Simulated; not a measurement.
# GaSb: energies, forces and stress near the listed structure

How do energy, forces, pressure and gap of GaSb change under moves of single atoms, further strains and shifts, swapped elements, distortions that keep the symmetry, other functionals? Each case is one self-consistent run.

The COD entry's cell or inner coordinates are ideal or old and differ from later refinements, so a difference from it is no clean test against experiment.

Method: DFT PBE, scalar-relativistic, plane waves, PAW.

1 further run of the same task is left out (set aside as unsound or not needed).

### 1 The starting structure

It takes space group F-43m (No. 216, cubic). The conventional cell has a = 6.118 Å, b = 6.118 Å, c = 6.118 Å, α = 90.00°, β = 90.00°, γ = 90.00°. Ga (site symmetry -43m) is surrounded by 4 Sb at 2.65 Å. Sb (site symmetry -43m) is surrounded by 4 Ga at 2.65 Å.

Coordinates:

```
Ga Sb
1.0
     0.00000    3.05900    3.05900
     3.05900    0.00000    3.05900
     3.05900    3.05900    0.00000
Ga Sb
1 1
Cartesian
  0.0000 0.0000 0.0000
  4.5885 4.5885 4.5885
```

The structure comes from the Crystallography Open Database.

### 2 Another functional, on a distorted cell: r2SCAN

Against the listed cell: strain xx, yy, zz, yz, xz, xy = +3.5, +3.5, +3.5, +0.0, +0.0, +0.0 %.

input.yaml

```yaml
crystal:
  lattice:
    - [0.0, 3.16704388, 3.16704388]
    - [3.16704388, 0.0, 3.16704388]
    - [3.16704388, 3.16704388, 0.0]
  atoms:
    - { symbol: Ga, position: [0.0, 0.0, 0.0] }
    - { symbol: Sb, position: [0.75, 0.75, 0.75] }
basis:
  ecutwfc: 500
kpoints:
  mp_grid: { grid: [12, 12, 12] }
hamiltonian:
  xc: r2scan
scf:
  occupations: { method: gaussian, width: 0.1 }
output:
  forces: true
  stress: true
  eigenvalues: true
  populations: true
```

### 3 A distortion that keeps the symmetry

input.yaml

```yaml
crystal:
  lattice:
    - [0.0, 2.97077844, 2.97077844]
    - [2.97077844, 0.0, 2.97077844]
    - [2.97077844, 2.97077844, 0.0]
  atoms:
    - { symbol: Ga, position: [0.0, 0.0, 0.0] }
    - { symbol: Sb, position: [0.75, 0.75, 0.75] }
basis:
  ecutwfc: 420
kpoints:
  mp_grid: { grid: [12, 12, 12] }
hamiltonian:
  xc: pbe
scf:
  occupations: { method: gaussian, width: 0.1 }
output:
  forces: true
  stress: true
  eigenvalues: true
  populations: true
```

### 4 A single atom displaced

input.yaml

```yaml
crystal:
  lattice:
    - [0.0, 3.059, 3.059]
    - [3.059, 0.0, 3.059]
    - [3.059, 3.059, 0.0]
  atoms:
    - { symbol: Ga, position: [-0.0372687153, 0.0518715266, 0.0174354364] }
    - { symbol: Sb, position: [0.75, 0.75, 0.75] }
basis:
  ecutwfc: 420
kpoints:
  mp_grid: { grid: [10, 10, 10] }
hamiltonian:
  xc: pbe
scf:
  occupations: { method: gaussian, width: 0.1 }
output:
  forces: true
  stress: true
  eigenvalues: true
```

### 5 Functional and cell changed: r2SCAN

input.yaml

```yaml
crystal:
  lattice:
    - [0.0, 3.1070263, 3.1070263]
    - [3.1070263, 0.0, 3.1070263]
    - [3.1070263, 3.1070263, 0.0]
  atoms:
    - { symbol: Ga, position: [0.0, 0.0, 0.0] }
    - { symbol: Sb, position: [0.75, 0.75, 0.75] }
basis:
  ecutwfc: 500
kpoints:
  mp_grid: { grid: [12, 12, 12] }
hamiltonian:
  xc: r2scan
scf:
  occupations: { method: gaussian, width: 0.1 }
output:
  forces: true
  stress: true
  eigenvalues: true
```

### 6 A change within the space group

input.yaml

```yaml
crystal:
  lattice:
    - [0.0, 2.94431809, 2.94431809]
    - [2.94431809, 0.0, 2.94431809]
    - [2.94431809, 2.94431809, 0.0]
  atoms:
    - { symbol: Ga, position: [0.0, 0.0, 0.0] }
    - { symbol: Sb, position: [0.75, 0.75, 0.75] }
basis:
  ecutwfc: 420
kpoints:
  mp_grid: { grid: [12, 12, 12] }
hamiltonian:
  xc: pbe
scf:
  occupations: { method: gaussian, width: 0.1 }
output:
  forces: true
  stress: true
  eigenvalues: true
```

### 7 One element swapped, cell strained: Ga → In, first probe

input.yaml

```yaml
crystal:
  lattice:
    - [0.0, 3.344235576, 3.344235576]
    - [3.344235576, 0.0, 3.344235576]
    - [3.344235576, 3.344235576, 0.0]
  atoms:
    - { symbol: In, position: [0.0, 0.0, 0.0] }
    - { symbol: Sb, position: [0.75, 0.75, 0.75] }
basis:
  ecutwfc: 420
kpoints:
  mp_grid: { grid: [6, 6, 6] }
hamiltonian:
  xc: pbe
scf:
  occupations: { method: gaussian, width: 0.1 }
output:
  forces: true
  stress: true
  eigenvalues: true
```

### 8 One element swapped, cell strained: Ga → In

input.yaml, as its differences from that of step 7:

```diff
@@ -11,3 +11,3 @@
 kpoints:
-  mp_grid: { grid: [6, 6, 6] }
+  mp_grid: { grid: [12, 12, 12] }
 hamiltonian:
```

### 9 A distortion of lower symmetry

input.yaml

```yaml
crystal:
  lattice:
    - [-0.05359368, 3.04211432, 2.95034432]
    - [2.93933192, -0.04258128, 2.93933192]
    - [2.95034432, 3.04211432, -0.05359368]
  atoms:
    - { symbol: Ga, position: [-0.0005171416, -0.0133329339, -0.0005171416] }
    - { symbol: Sb, position: [0.7505171416, 0.7633329339, 0.7505171416] }
basis:
  ecutwfc: 420
kpoints:
  mp_grid: { grid: [10, 10, 10] }
hamiltonian:
  xc: pbe
scf:
  occupations: { method: gaussian, width: 0.1 }
output:
  forces: true
  stress: true
  eigenvalues: true
```

Q: Predict the outcome of this session. Wanted: for each run, case; energy; pressure; largest force.

**Answer**, as computed:

| step | case | energy (meV/atom) | pressure (GPa) | largest force (eV/Å) | gap on the mesh (eV) |
| --- | --- | --- | --- | --- | --- |
| 2 | another functional, on a distorted cell: r2SCAN | n/a | -4.1 | 0.00 | 0.00 |
| 3 | a distortion that keeps the symmetry | +0.0 | 8.3 | 0.00 | 0.60 |
| 4 | a single atom displaced | +31.8* | 3.5 | 1.97 | 0.00 |
| 5 | functional and cell changed: r2SCAN | n/a | -1.9 | 0.00 | 0.12 |
| 6 | a change within the space group | +40.8 | 10.6 | 0.00 | 0.66 |
| 8 | one element swapped, cell strained: Ga → In | n/a | -0.8 | 0.00 | 0.00 |
| 9 | a distortion of lower symmetry | +18.6* | 6.6 | 1.48 | 0.06 |

Energies are counted from step 3, with the smearing taken to zero; a star marks another k mesh, which can shift energies by itself, so starred rows don't rank against the others. Other atoms or functionals have another zero of energy (n/a). A gap of 0.00 means none on the mesh at this level.

Among the distorted cells of the listed formula and level the largest force, 1.97 eV/Å, comes in step 4, shared by 2 atoms. The pressure is 10.6 GPa in the smallest cell and 3.5 GPa in the largest; between them shape and moved atoms count too. Among the distorted cells of the listed formula and level the gap runs from none (metal) to 0.66 eV. These runs have no spin-orbit coupling; with Sb it would split and shift bands.

The gaps are Kohn-Sham values of a semilocal functional, not quasiparticle or optical gaps. Such gaps usually fall short of the measured ones; spin-orbit coupling, left out here, narrows gaps with Sb, so the two errors partly cancel. Real GaSb has a narrow gap, which semilocal functionals close or nearly close; near the undistorted cell a metallic reading is the functional's, not the solid's.

Wall time of the runs with 2 atoms in the input: PBE single point (6 runs), 2.3 to 34 s each; r2SCAN single point (2 runs), 11 to 13 s each. They ran on one thread (processor not recorded). Each time covers all that its run computed. The program was a development build.
